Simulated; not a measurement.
Crystal: Li3Sb.

```xyz
4
Lattice="0.0000 3.2725 3.2725 3.2725 0.0000 3.2725 3.2725 3.2725 0.0000" Properties=species:S:1:pos:R:3 pbc="T T T"
Sb    0.0000    0.0000    0.0000
Li    1.6362    1.6362    1.6362
Li    4.9087    4.9087    4.9087
Li    3.2725    3.2725    3.2725
```

The cell comes from a database or a generator and needn't be the stable form of this composition.

Program: an electronic-structure code. Alike in all runs: task band structure; potentials or basis built-in PAW; no spin polarisation; cell as given.

Q: Order these runs on this cell by their band gap on the k mesh, lowest first.
A. level PBE0; k mesh 6 × 6 × 6; cutoff (eV) 420; smearing fixed; level pbe0; run kind scf
B. level PBEsol; k mesh 7 × 7 × 7; cutoff (eV) 420; smearing fermi-dirac 0.05 eV; points for each segment of the path 14
C. level r2SCAN; k mesh 7 × 7 × 7; cutoff (eV) 500; smearing fermi-dirac 0.05 eV; points for each segment of the path 14

A: B (0.80 eV), C (1.20 eV), A (1.81 eV).

Caveats: spin-orbit coupling is left out, which moves the levels of the heavy elements; the k mesh misses the band edges, so the gap on the mesh is wider than the one along the path (some runs).

Not every run made on this cell is shown here.

Wall times with 4 atoms in the input: PBEsol band structure, 6.2 s on 2 threads of Arm Neoverse N1; r2SCAN band structure, 17 s on 2 threads of Arm Neoverse N1; PBE0 band structure, 45 s on one NVIDIA H100 GPU, with 2 threads of AMD EPYC 7R13 (Zen 3). This isn't a like-for-like benchmark. The hosts were shared, so the times are rough. The program was a development build.
